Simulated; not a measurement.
## Work and stress of cleavage in InGaP$_{2}$

The calculation used DFT r2SCAN, scalar-relativistic, plane waves, PAW. Settings: plane waves to 500 eV, k-mesh 8×8×2 (Γ-centred), Gaussian smearing 0.05 eV. No spin polarisation. Energies are free energies at this smearing, counted from the undisturbed cell; pressure is positive in compression.

Zero of the scan (relaxed at this level; it needn't be the usual structure):

```
CELL_PARAMETERS angstrom
-4.01379 0.00000 0.00000
-2.00689 -3.47604 0.00000
0.00000 0.00000 19.76469
ATOMIC_POSITIONS crystal
In 0.66667 0.66667 0.60204
In 0.00000 0.00000 0.26871
In 0.33333 0.33333 0.93537
Ga 0.66667 0.66667 0.10167
Ga 0.00000 0.00000 0.76834
Ga 0.33333 0.33333 0.43501
P 0.66667 0.66667 0.22074
P 0.00000 0.00000 0.88740
P 0.33333 0.33333 0.55407
P 0.66667 0.66667 0.73129
P 0.00000 0.00000 0.39795
P 0.33333 0.33333 0.06462
```

The cut lies on the cell's a–b face, a (0 0 -1) plane (indices in the standard cell, whose axes needn't be the Cartesian ones shown) of area 13.95 Å², between layers 2.55 Å apart. Vector c is lengthened by d along the normal with the atoms' Cartesian places fixed: one unrelaxed cut a cell. The traction is positive where the two halves pull on each other.

```
d (Å) energy (J/m²) traction (GPa)
-0.30           0.54           -43.7
 0.00           0.00             0.0
 0.25           0.19            12.9
 0.50           0.57            16.9
 1.00           1.41            15.5
 1.50           2.08            11.1
 2.00           2.53             7.0
 3.00           2.96             2.1
 4.50           3.08             0.2
 6.00           3.10             0.1
```

Problem. What are the work of separation and the cleavage stress, and do they fit the universal binding curve?

Solution. The energy levels off near W ≈ 3.10 J/m² (the traction is down to 0.1 GPa), the energy of the two unrelaxed faces, 1.55 J/m² each on average. The largest sampled traction is 16.9 GPa at d = 0.50 Å, and a parabola through it and its two neighbours peaks at σ_max ≈ 17.9 GPa, d ≈ 0.69 Å. The curve E = W[1 − (1 + d/ℓ)exp(−d/ℓ)] peaks in traction at d = ℓ with σ_max = W/(eℓ); with 1 J/m² per Å = 10 GPa this W and σ_max give ℓ = 0.64 Å. A parabola through that curve at the same three d peaks at 0.70 Å, against 0.69 Å here, a fair fit. The cut parts unlike faces (In and P); in an ionic crystal that makes them polar, and the energy then depends on the thickness of the slab. The opened faces are metallic here, and spin polarisation, left out, could lower W. Real crystals break at far lower stress, because cracks concentrate it, and on the plane of lowest W, which needn't be this one.

The cut is rigid; relaxing the faces lowers these energies and usually the stresses.

The gap closes along the scan, which can put kinks into the curve.

Cost: 10 runs of about 16 core-minutes in all, on Arm Neoverse V2 (shared hosts).